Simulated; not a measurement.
ZnNi, one cell by several methods

```
Zn Ni
1.0
     2.88913    0.00000    0.00000
     0.00000    2.88913    0.00000
     0.00000    0.00000    2.88913
Zn Ni
1 1
Direct
  0.50000 0.50000 0.50000
  0.00000 0.00000 0.00000
```

Atom numbers follow the list: Zn1, Ni2.

Structure from Materials Project entry mp-1486 (possibly hypothetical), not relaxed further.

Spin polarisation is left out, and whether a magnetic state lies lower isn't shown here.

Levels of theory: DFT, r2SCAN, PAW with the program's default frozen-core files, scalar-relativistic; DFT, r2SCAN, all-electron PAW with datasets made for the crystal, scalar-relativistic; DFT, r2SCAN, all-electron LAPW, scalar-relativistic.

For PAW: a Γ-centred 13×13×13 k mesh, Fermi–Dirac smearing of 0.08 eV, cutoff 500 eV, no spin polarisation; the PAW files were made with PBE, and the program remakes their frozen cores for this functional. The crystal-made all-electron datasets (AE datasets) take a cutoff of 320 eV at this cell. LAPW targets a basis error of 1 meV/atom. The runs share mesh, smearing and spin set-up. Plane-wave (PAW) pressures include the program's estimate of the Pulay term.

Stress and pressure are positive in compression.

Levels count from the Fermi level.

| quantity | PAW | AE datasets | LAPW |
| --- | --- | --- | --- |
| pressure (GPa) | -6.42 | -6.46 | -6.44 |
| highest filled level at Γ (eV) | -0.998 | -0.995 | -0.995 |
| lowest empty level at Γ (eV) | 7.599 | 7.599 | 7.599 |
| highest filled level at X (eV) | -0.118 | -0.117 | -0.117 |
| lowest empty level at X (eV) | 13.682 | 13.690 | 13.690 |

PAW's pressure differs from the LAPW value by +0.02 GPa. Datasets made for the crystal and LAPW share parts of one code, so their agreement isn't an independent check.

Run times: 3 timed runs behind this (inputs of 2 atoms) took 27 to 32 s of wall time each, on one thread (processor not recorded). The program was a development build.
